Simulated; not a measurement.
**Self-consistent states of CoCl₂ (R-3m)**

Computed with an electronic-structure code (plane waves, PAW): PBE+U, U_eff = 4.0 eV (Dudarev form) on Co d, fully localised double counting, 420 eV, PAW set soft_2, 6×6×6 mesh, Gaussian smearing of 0.05 eV.

```xyz
3
Lattice="1.7720 1.0231 5.8100 -1.7720 1.0231 5.8100 0.0000 -2.0461 5.8100" Properties=species:S:1:pos:R:3 pbc="T T T"
Co    0.0000    0.0000    0.0000
Cl    0.0000    0.0000    4.3575
Cl    0.0000    0.0000   13.0725
```

The structure is that of a cell as deposited in COD, unrelaxed.

Cell and atoms stay fixed, and the cell was started in 11 ways, of which 3 didn't converge and are left out, with spin–orbit coupling. The starts were built for 7 d electrons on Co, a formal count that the converged states needn't keep. Starting moments of the plain starts: Co1 (0.00, 0.00, 3.00) μB (atoms counted from 1).

Energies count from the lowest free state found; constrained states (a lock kept on the moments, or spin off) can lie above or below free ones. A natural orbital (eigenvector of a shell's occupation matrix) is counted as filled above 0.75 (0.9 in a metal) and as partly filled from 0.35 up to that; ↑ and ↓ are the spin channels.

| state | reached from | ΔE (meV/atom) | gap (eV) | P (GPa) | cell spin moment (μB) | site spin moments (μB; Gaussian-weighted where vectors) | shell filling | orbital moments of the shells (μB) | Hubbard energy (eV/cell) | flags |
| --- | --- | --- | --- | --- | --- | --- | --- | --- | --- | --- |
| 1 | natural orbitals of the symmetric run, filled by rank; from atoms, default search; from atoms, symmetry kept, no search; 1 more | 0.0 | 2.68 | -0.8 | 2.99 | Co1 (0.00, 0.00, 2.57) | Co 7 filled of 10 spin orbitals, 7.29 e | Co1 (0.00, 0.00, 0.16) | 0.57 | occupations loosely converged |
| 2 | random orbitals: random mixtures, high spin (draw 2) | 3.9 | 2.59 | -0.7 | 2.99 | Co1 (2.22, 0.22, -1.27) | Co 7 filled of 10 spin orbitals, 7.29 e | Co1 (0.17, 0.02, -0.10) | 0.57 | – |
| 3 | random orbitals: single harmonics, high spin (draw 1); random orbitals: single harmonics, high spin (draw 6); random orbitals: pairs of harmonics, high spin (draw 3) | 8.4 | 2.57 | -0.7 | 2.99 | Co1 (0.00, -2.14, 1.42) | Co 7 filled of 10 spin orbitals, 7.29 e | Co1 (0.00, -0.17, 0.11) | 0.57 | – |

The lowest free state (state 1) has a gap of 2.68 eV. Its natural occupations are Co1 spinors: 0.03 0.14 0.14 0.99 0.99 1.00 1.00 1.00 1.00 1.00. Since all bands are wholly filled or empty, the fractional occupations (0.14) come from mixing of the shell with the neighbours' orbitals (covalency), not from partly filled bands. The Hubbard potential on a natural orbital is U(½ − λ), so on Co1 an orbital at λ = 0.99 is pushed 3.4 eV below one at λ = 0.14 of the same shell (U × 0.85). The gap is 2.68 eV; it is smaller, since bands have width and a band edge can belong to other orbitals than these. The crystal field splits d orbitals too, which this count leaves out.

State 2 lies 3.9 meV/atom higher, or 0.012 eV per cell. It has a gap of 2.59 eV; natural occupations Co1 spinors: 0.03 0.14 0.14 0.99 0.99 1.00 1.00 1.00 1.00 1.00. With J = 0 the Hubbard energy is (U/2) Σ λ(1 − λ), a penalty on fractional natural occupations. The sums Σ λ(1 − λ) over the cell's shells are 0.29 for state 1 and 0.28 for state 2, which at U/2 = 2.00 eV give 0.57 and 0.57 eV per cell. The two differ by 0.00 eV, within U times the program's tolerance on the occupations (0.02), so the energy difference isn't parted into terms.

With one Co ion in the cell, Co moments can't oppose each other.

In the lowest free state the fixed cell carries forces up to 0.79 eV/Å; relaxing would change energies and could change the order of close states.

The lowest state found needn't be the ground state of this level of theory. The value of U was drawn from a range and not derived for this compound; another value can change gaps, moments and the order of states. Gaps are Kohn–Sham gaps over the k-mesh alone and may be smaller between its points.

Run times: 8 timed runs behind this (inputs of 3 atoms) needed 15 s to 3.9 min of wall time each (median 2.3 min), on 4 threads of Arm Neoverse V1. Launch command: `dft run input.yaml --threads 4 --pin off --max-ram 6144MiB --backend cpu --events-out ev --progress --plain --runs-dir out`. The hosts were shared with other jobs. The program was a development build.
